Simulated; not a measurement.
**Calculated S-33 nuclear quadrupole resonance for SiS₂**

Cell: an entry of the Crystallography Open Database (COD), its atoms then relaxed with PBE in this cell.

```cif
data_SiS2
_symmetry_space_group_name_H-M 'I-42d'
_symmetry_Int_Tables_number 122
_cell_length_a 5.4200
_cell_length_b 5.4200
_cell_length_c 8.7180
_cell_angle_alpha 90.000
_cell_angle_beta 90.000
_cell_angle_gamma 90.000
loop_
_atom_site_label
_atom_site_type_symbol
_atom_site_symmetry_multiplicity
_atom_site_Wyckoff_symbol
_atom_site_fract_x
_atom_site_fract_y
_atom_site_fract_z
Si Si 4 a 0.0000 0.0000 0.0000
S S 8 d 0.2307 0.2500 0.1250
```

One atom of each set is listed; the run and its k-mesh use a cell of 6 atoms with edges of 5.80, 5.80, 5.80 Å.

Level of theory: DFT, PBE, plane waves and PAW, scalar-relativistic, 420 eV cutoff, Γ-centred 9×9×9 k-points, Fermi–Dirac smearing 0.01 eV.

S-33: I = 3/2, Q = -69.40 mb (year-2017 value). Static lattice, zero field.

**Question.** Predict the zero-field S-33 lines of each site.

**Answer.** For I = 3/2 there is one line, ν = (|C_Q|/2)(1 + η²/3)^½.

```csv
site,atoms,V_zz (10²¹ V/m²),C_Q (MHz),η,line frequencies (MHz)
S,4,-13.91,23.3,0.79,12.8
```

The run behind this (6 atoms in its input) took 66 s of wall time on one thread of Arm Neoverse V1, with a peak memory of 0.48 GiB. Launch command: `dft run input.yaml --threads 1 --pin off --max-ram 3072MiB --backend cpu --events-out ev --progress --plain --runs-dir out`. The host was shared, and the program was a development build.
